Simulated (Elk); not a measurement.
# Eigenvalues along a path: a virtual crystal with nuclear charges 50.00, 50.00, 76.60

```
cell (Å)
  0.0000 3.1690 3.1690
  3.1690 0.0000 3.1690
  3.1690 3.1690 0.0000
atom  nuclear charge  fractional position
  1  50.00  0.2500 0.2500 0.2500
  2  50.00  0.7500 0.7500 0.7500
  3  76.60  0.0000 0.0000 0.0000
```

The cell is entry 9009019 of the Crystallography Open Database, unrelaxed.

Level of theory: DFT with PBEsol, scalar-relativistic, in Elk 11.2.3 (with local patches); a Γ-centred 9×9×9 k mesh, Fermi–Dirac smearing of 0.054 eV, R·Kmax = 7.5, lmax = 8, sphere radii Sn 2.37, Z=76.60 2.55 bohr, no spin polarisation. all-electron APW+lo with Dirac cores.

This run: nuclear charge of Ir moved to 76.6.

Fractional nuclear charges stand for the mean of neighbouring elements (virtual-crystal approximation).

Spin–orbit coupling is left out of the bands (the Dirac cores keep it), which matters for the heavy atoms. Elk's basis wasn't converged run by run.

Path points, in fractions of the reciprocal vectors: Γ (0.000, 0.000, 0.000), X (0.500, 0.000, 0.500), U (0.625, 0.250, 0.625), K (0.375, 0.375, 0.750), L (0.500, 0.500, 0.500), W (0.500, 0.250, 0.750). The distance column jumps between branches of the path. Levels in eV from the Fermi level; bands 17 to 42, counted from the lowest band of the run. The gap is zero.

```
# k(1/Å) point b17 b18 b19 b20 b21 b22 b23 b24 b25 b26 b27 b28 b29 b30 b31 b32 b33 b34 b35 b36 b37 b38 b39 b40 b41 b42
0.000 Γ -21.36 -21.36 -21.23 -21.23 -21.23 -21.07 -21.07 -21.07 -20.92 -20.92 -11.50 -4.17 -4.17 -4.17 -2.17 -1.72 -1.72 3.76 3.76 3.76 4.35 4.35 4.35 4.65 4.65 4.65
0.142 - -21.36 -21.35 -21.24 -21.24 -21.23 -21.08 -21.08 -21.07 -20.96 -20.93 -11.41 -4.53 -4.15 -4.15 -1.82 -1.72 -1.71 2.92 2.92 3.01 4.36 4.42 4.42 4.43 5.60 5.60
0.283 - -21.36 -21.32 -21.25 -21.23 -21.23 -21.10 -21.10 -21.08 -21.00 -20.95 -11.16 -5.16 -4.08 -4.08 -2.11 -1.69 -0.82 1.60 1.81 1.81 3.96 4.66 4.78 4.78 6.88 6.88
0.425 - -21.35 -21.27 -21.26 -21.22 -21.22 -21.11 -21.11 -21.08 -21.06 -20.95 -10.74 -5.75 -3.95 -3.95 -2.65 -1.65 0.12 0.23 0.76 0.76 3.70 5.12 5.36 5.36 8.21 8.21
0.566 - -21.35 -21.27 -21.21 -21.20 -21.20 -21.13 -21.13 -21.13 -21.08 -20.95 -10.16 -6.22 -3.74 -3.74 -3.50 -1.61 -0.80 -0.19 -0.19 0.90 3.61 5.87 6.13 6.13 9.53 9.53
0.708 - -21.35 -21.28 -21.18 -21.18 -21.17 -21.16 -21.14 -21.14 -21.08 -20.95 -9.43 -6.56 -4.60 -3.45 -3.45 -1.57 -1.42 -1.03 -1.03 1.43 3.61 6.90 7.03 7.03 9.68 10.10
0.850 - -21.34 -21.28 -21.21 -21.17 -21.17 -21.16 -21.16 -21.13 -21.08 -20.96 -8.64 -6.77 -5.70 -3.10 -3.10 -1.74 -1.72 -1.72 -1.55 1.71 3.65 7.91 7.91 7.94 9.53 10.66
0.991 X -21.34 -21.29 -21.23 -21.17 -21.17 -21.16 -21.16 -21.12 -21.08 -20.96 -8.16 -6.84 -6.30 -2.85 -2.85 -2.09 -2.09 -1.83 -1.54 1.80 3.67 8.36 8.36 8.43 9.48 11.31
1.108 - -21.34 -21.28 -21.23 -21.17 -21.17 -21.16 -21.16 -21.12 -21.08 -20.96 -8.13 -6.92 -6.24 -3.13 -2.86 -2.11 -2.05 -1.58 -1.45 1.89 3.78 7.71 7.75 8.70 10.17 10.20
1.225 - -21.32 -21.26 -21.23 -21.17 -21.17 -21.16 -21.16 -21.11 -21.08 -20.98 -8.04 -7.19 -6.04 -3.51 -2.88 -2.20 -1.96 -1.26 -1.21 2.10 4.18 6.76 6.92 8.77 9.05 10.78
1.342 U -21.29 -21.25 -21.24 -21.18 -21.18 -21.16 -21.15 -21.10 -21.09 -21.02 -7.89 -7.67 -5.69 -3.71 -2.88 -2.34 -1.79 -1.12 -0.84 2.30 4.92 5.74 6.19 8.13 8.67 10.01
1.949 K -21.29 -21.25 -21.24 -21.18 -21.18 -21.16 -21.15 -21.10 -21.09 -21.02 -7.89 -7.67 -5.69 -3.71 -2.88 -2.34 -1.79 -1.12 -0.84 2.30 4.92 5.74 6.19 8.13 8.67 10.01
2.080 - -21.26 -21.25 -21.22 -21.20 -21.19 -21.15 -21.14 -21.12 -21.07 -21.07 -8.35 -7.65 -5.19 -3.65 -2.84 -2.56 -1.51 -1.18 -0.32 2.45 4.62 5.53 5.94 7.52 8.25 9.09
2.212 - -21.28 -21.21 -21.20 -21.20 -21.19 -21.15 -21.13 -21.12 -21.12 -21.04 -9.07 -7.32 -4.69 -3.27 -2.84 -2.73 -1.35 -1.13 0.29 2.58 3.54 5.04 6.13 7.54 8.14 8.16
2.343 - -21.30 -21.23 -21.21 -21.18 -21.17 -21.16 -21.14 -21.11 -21.11 -21.02 -9.76 -6.90 -4.34 -3.15 -2.57 -2.51 -1.55 -0.66 0.98 2.52 2.73 4.71 5.82 6.70 7.26 9.25
2.475 - -21.32 -21.24 -21.24 -21.22 -21.20 -21.13 -21.10 -21.09 -21.08 -21.00 -10.36 -6.40 -4.15 -3.47 -2.36 -1.71 -1.43 -0.20 1.67 1.70 2.95 4.52 5.55 5.89 6.44 9.67
2.606 - -21.33 -21.29 -21.25 -21.23 -21.22 -21.11 -21.09 -21.09 -21.03 -20.97 -10.85 -5.81 -4.10 -3.75 -2.14 -1.77 -0.26 -0.17 1.47 2.43 3.28 4.41 5.21 5.36 5.72 8.21
2.738 - -21.35 -21.33 -21.25 -21.24 -21.23 -21.09 -21.09 -21.08 -20.99 -20.96 -11.21 -5.16 -4.12 -3.98 -1.93 -1.76 -0.99 1.24 2.11 3.09 3.70 4.37 4.71 5.15 5.23 6.82
2.869 - -21.36 -21.35 -21.24 -21.23 -21.23 -21.08 -21.08 -21.08 -20.95 -20.94 -11.42 -4.51 -4.16 -4.13 -1.78 -1.78 -1.73 2.71 3.03 3.57 4.14 4.35 4.41 4.78 5.06 5.54
3.000 Γ -21.36 -21.36 -21.23 -21.23 -21.23 -21.07 -21.07 -21.07 -20.92 -20.92 -11.50 -4.17 -4.17 -4.17 -2.17 -1.72 -1.72 3.76 3.76 3.76 4.35 4.35 4.35 4.65 4.65 4.65
3.144 - -21.35 -21.35 -21.24 -21.24 -21.24 -21.08 -21.08 -21.08 -20.95 -20.95 -11.41 -4.58 -4.13 -4.13 -1.76 -1.76 -1.72 2.48 3.29 3.29 4.13 4.34 4.34 5.15 5.15 5.23
3.287 - -21.34 -21.34 -21.24 -21.23 -21.23 -21.09 -21.09 -21.09 -20.97 -20.97 -11.15 -5.33 -4.00 -4.00 -1.86 -1.86 -0.87 0.94 2.51 2.51 3.70 4.39 4.39 5.53 5.94 5.94
3.430 - -21.30 -21.30 -21.23 -21.22 -21.22 -21.10 -21.10 -21.10 -21.01 -21.01 -10.74 -6.12 -3.82 -3.82 -1.93 -1.93 -0.74 0.32 1.70 1.70 3.30 4.45 4.45 5.92 6.82 6.82
3.573 - -21.26 -21.26 -21.22 -21.20 -21.20 -21.12 -21.12 -21.12 -21.05 -21.05 -10.18 -6.90 -3.66 -3.66 -1.90 -1.90 -1.70 0.91 0.93 0.93 3.06 4.50 4.50 6.60 7.75 7.75
3.716 - -21.21 -21.21 -21.20 -21.18 -21.18 -21.14 -21.14 -21.14 -21.10 -21.10 -9.54 -7.65 -3.56 -3.56 -2.36 -1.75 -1.75 0.32 0.32 1.25 2.99 4.53 4.53 7.68 8.61 8.61
3.859 L -21.18 -21.17 -21.17 -21.16 -21.16 -21.16 -21.15 -21.15 -21.15 -21.15 -9.12 -8.12 -3.53 -3.53 -2.59 -1.63 -1.63 0.05 0.05 1.34 3.00 4.54 4.54 8.94 9.03 9.03
3.976 - -21.19 -21.19 -21.19 -21.18 -21.17 -21.16 -21.15 -21.15 -21.13 -21.13 -9.05 -8.09 -3.62 -3.50 -2.72 -1.68 -1.68 -0.14 0.01 1.48 3.29 4.64 4.68 8.22 8.73 9.13
4.093 - -21.22 -21.22 -21.20 -21.19 -21.17 -21.16 -21.14 -21.14 -21.10 -21.10 -8.87 -8.02 -3.87 -3.50 -3.05 -1.79 -1.77 -0.49 -0.08 1.85 3.69 5.07 5.14 7.44 8.18 9.50
4.209 - -21.24 -21.24 -21.21 -21.20 -21.17 -21.16 -21.13 -21.12 -21.08 -21.08 -8.58 -7.91 -4.17 -3.99 -3.03 -1.93 -1.82 -0.83 -0.21 2.37 3.79 5.64 5.90 7.12 7.51 10.09
4.326 - -21.25 -21.25 -21.22 -21.21 -21.17 -21.16 -21.13 -21.11 -21.06 -21.06 -8.21 -7.79 -4.69 -4.47 -2.78 -2.07 -1.86 -1.16 -0.31 2.95 3.75 5.95 6.33 6.84 7.93 10.86
4.443 - -21.27 -21.27 -21.23 -21.21 -21.16 -21.16 -21.12 -21.10 -21.05 -21.05 -7.83 -7.69 -5.30 -4.69 -2.46 -2.16 -1.92 -1.46 -0.38 3.44 3.69 5.79 6.28 6.96 9.13 11.40
4.560 W -21.27 -21.27 -21.23 -21.21 -21.16 -21.16 -21.12 -21.10 -21.04 -21.04 -7.65 -7.65 -5.57 -4.77 -2.20 -2.20 -2.06 -1.60 -0.41 3.67 3.67 5.72 6.04 7.25 9.87 11.05
4.684 - -21.29 -21.25 -21.25 -21.19 -21.16 -21.16 -21.14 -21.09 -21.07 -21.02 -7.86 -7.39 -5.77 -4.47 -2.35 -2.12 -2.07 -1.60 -0.53 2.82 4.76 4.88 7.11 7.33 9.74 10.73
4.808 - -21.32 -21.26 -21.23 -21.18 -21.16 -21.16 -21.15 -21.10 -21.08 -20.98 -8.03 -7.13 -6.05 -3.88 -2.56 -2.09 -2.07 -1.61 -0.88 2.24 4.19 6.04 7.57 8.49 9.38 10.44
4.932 - -21.34 -21.27 -21.23 -21.17 -21.17 -21.16 -21.16 -21.12 -21.08 -20.96 -8.13 -6.92 -6.24 -3.24 -2.77 -2.08 -2.08 -1.65 -1.36 1.91 3.79 7.40 7.93 8.90 9.97 10.04
5.056 X -21.34 -21.29 -21.23 -21.17 -21.17 -21.16 -21.16 -21.12 -21.08 -20.96 -8.16 -6.84 -6.30 -2.85 -2.85 -2.09 -2.09 -1.83 -1.54 1.80 3.67 8.36 8.36 8.43 9.48 11.31
```

The Elk run behind this (3 atoms in its input) took 87 s of wall time on one thread of Arm Neoverse N1. The command was `OMP_NUM_THREADS=1 elk`. The host was shared, so the time is rough.
